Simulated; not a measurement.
Ti3Sn, 4 atoms in the cell. The structure is cubic, space group Pm-3m (No. 221). The conventional cell has a = 4.157 Å, b = 4.157 Å, c = 4.157 Å, α = 90.00°, β = 90.00°, γ = 90.00°. Sn (site symmetry m-3m) is surrounded by 12 Ti at 2.94 Å. Around Ti (site symmetry 4/mmm) lie 4 Sn at 2.94 Å and 8 Ti at 2.94 Å. Measurements of this composition are mostly on another form, of space group No. 194.

```yaml
Program: an electronic-structure code
Task: elastic constants
Functional: PBEsol
Potentials_or_basis: built-in PAW
Cutoff: "420 eV (not typed: the program's choice for these potentials)"
k_mesh: 6 × 6 × 6
Occupations: fermi-dirac, width 0.05 eV
Spin: no spin polarisation
Atoms_under_strain: clamped
```

Potentials or basis: built-in PAW.

Command:

```console
$ dft run input.yaml --threads 2 --pin off --max-ram 5632MiB --backend cpu --events-out ev --progress --plain --runs-dir out
```

Hardware: 2 threads of AMD EPYC 7R43 64-Core Processor (Zen 3), with other jobs on the host.

Task: How long does it take, and how much memory?

Result: Run time: 13 s on 2 threads of AMD EPYC 7R43 64-Core Processor (Zen 3), with other jobs on the host, peak memory 0.48 GiB. Counts: scf iterations 40, plane waves 1365, k points 20, bands 30.
